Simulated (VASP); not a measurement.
A run of VASP 6.6.1:

POSCAR

```
VSe
1.0
    3.5819995000      0.0000000000      0.0000000000
   -1.7909997500      3.1021025600      0.0000000000
    0.0000000000      0.0000000000      5.9920013300
V Se
2 2
Direct
    0.0000000000      0.0000000000      0.0000000000
    0.0000000000      0.0000000000      0.5000000000
    0.3333333333      0.6666666667      0.2500000000
    0.6666666667      0.3333333333      0.7500000000
```

INCAR.step1

```
PREC     = Accurate       # precision mode
ENCUT    = 450            # plane-wave cutoff, eV
EDIFF    = 1E-5           # SCF threshold, eV
ISMEAR   = 0              # smearing method
SIGMA    = 0.05           # smearing width, eV
LREAL    = False          # projectors in reciprocal space
LASPH    = True           # aspherical terms in the spheres
NELM     = 120            # most SCF steps
ALGO     = Normal         # electronic algorithm
ISIF     = 2              # what is computed and relaxed
LWAVE    = True           # write WAVECAR
LCHARG   = False          # write CHGCAR
ISPIN    = 2              # spin polarisation
MAGMOM   = 2 2 0 0        # initial moments
LORBIT   = 11             # projections on sites
LMAXMIX  = 4              # l up to which the mixer works
NBANDS   = 31             # bands
GGA      = PE             # functional
```

Contents of INCAR.step2:

```
PREC     = Accurate       # precision mode
ENCUT    = 450            # plane-wave cutoff, eV
EDIFF    = 1E-6           # SCF threshold, eV
ISMEAR   = 0              # smearing method
SIGMA    = 0.05           # smearing width, eV
LREAL    = False          # projectors in reciprocal space
LASPH    = True           # aspherical terms in the spheres
NELM     = 120            # most SCF steps
ALGO     = Normal         # electronic algorithm
ISIF     = 2              # what is computed and relaxed
LWAVE    = False          # write WAVECAR
LCHARG   = False          # write CHGCAR
ISPIN    = 2              # spin polarisation
MAGMOM   = 2 2 0 0        # initial moments
LORBIT   = 11             # projections on sites
LMAXMIX  = 4              # l up to which the mixer works
GGA      = PE             # functional
LHFCALC  = True           # exact exchange
HFSCREEN = 0.2            # screening, 1/A
PRECFOCK = Fast         
NBANDS   = 31             # bands
ISTART   = 1
```

File KPOINTS:

```
Automatic mesh
0
Gamma
  5 5 3
```

Potentials or basis: VASP PAW PBE potentials, release 64 (V_sv, Se).

The run is started by

```console
$ cat potpaw_PBE.64/V_sv/POTCAR potpaw_PBE.64/Se/POTCAR > POTCAR
$ cp INCAR.step1 INCAR
$ mpirun -np 1 vasp_std > vasp.out
$ cp INCAR.step2 INCAR
$ mpirun -np 1 vasp_std > vasp.out
```

Hardware: 1 thread of Intel(R) Xeon(R) Platinum 8488C (Sapphire Rapids), on a shared host.

Question: How long does it take, and how much memory?

Answer: Wall time 44 min on 1 thread of Intel(R) Xeon(R) Platinum 8488C (Sapphire Rapids), on a shared host, peak memory 0.31 GiB. Counts: scf iterations 17, k points 10.
